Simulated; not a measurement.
All cells below were computed with PBE (plane-wave PAW, no spin polarisation, atoms fixed as given).

Problem. Rank them by pressure, from most stretched to most compressed.
A.
Tl2Os (420 eV, 6×6×6 mesh on the cell that ran, as a rule the primitive one, fermi-dirac 0.0108 eV)
```
Os Tl
1.0
     0.00000    0.00000    5.56693
     3.41218   -3.41218    2.78347
     3.41218    3.41218   -2.78347
Os Tl
2 4
Direct
  0.25000 0.00000 0.00000
  0.75000 0.00000 0.00000
  0.66080 0.50000 0.82160
  0.16080 0.17840 0.50000
  0.33920 0.50000 0.17840
  0.83920 0.82160 0.50000
```
B.
Cs2NaYBr6 (420 eV, 4×4×4 mesh on the cell that ran, as a rule the primitive one, gaussian 0.0252 eV)
Space group Fm-3m (No. 225). a = 11.471 Å, b = 11.471 Å, c = 11.471 Å, α = 90.00°, β = 90.00°, γ = 90.00°
```json
{"atom": "Na", "site": "4b", "symmetry": "m-3m", "x": "0.5000", "y": "0.0000", "z": "0.0000"}
{"atom": "Br", "site": "24e", "symmetry": "4m.m", "x": "0.2446", "y": "0.0000", "z": "0.0000"}
{"atom": "Y", "site": "4a", "symmetry": "m-3m", "x": "0.0000", "y": "0.0000", "z": "0.0000"}
{"atom": "Cs", "site": "8c", "symmetry": "-43m", "x": "0.2500", "y": "0.7500", "z": "0.7500"}
```
C.
NaAsPb (420 eV, 9×9×4 mesh on the cell that ran, as a rule the primitive one, fermi-dirac 0.1 eV)
```
Na Pb As
1.0
     4.33867    0.00000    0.00000
    -2.16934    3.75741    0.00000
     0.00000    0.00000   10.16295
Na Pb As
2 2 2
Direct
  0.00000 0.00000 0.00000
  0.00000 0.00000 0.50000
  0.33330 0.66670 0.75000
  0.66660 0.33330 0.25000
  0.33330 0.66670 0.25000
  0.66660 0.33330 0.75000
```

Solution. B (0.0 GPa), A (1.0 GPa), C (14.2 GPa).

Origins: Tl2Os, a known structure type with other elements, at an estimated volume; NaAsPb, a known structure type with other elements, at an estimated volume; Cs2NaYBr6, a database entry at a rescaled volume.

Time and hardware: 3 timed runs behind this (inputs of 6 to 10 atoms) took 62 s to 1.8 min of wall time each, on one thread (processor not recorded). The program was a development build.
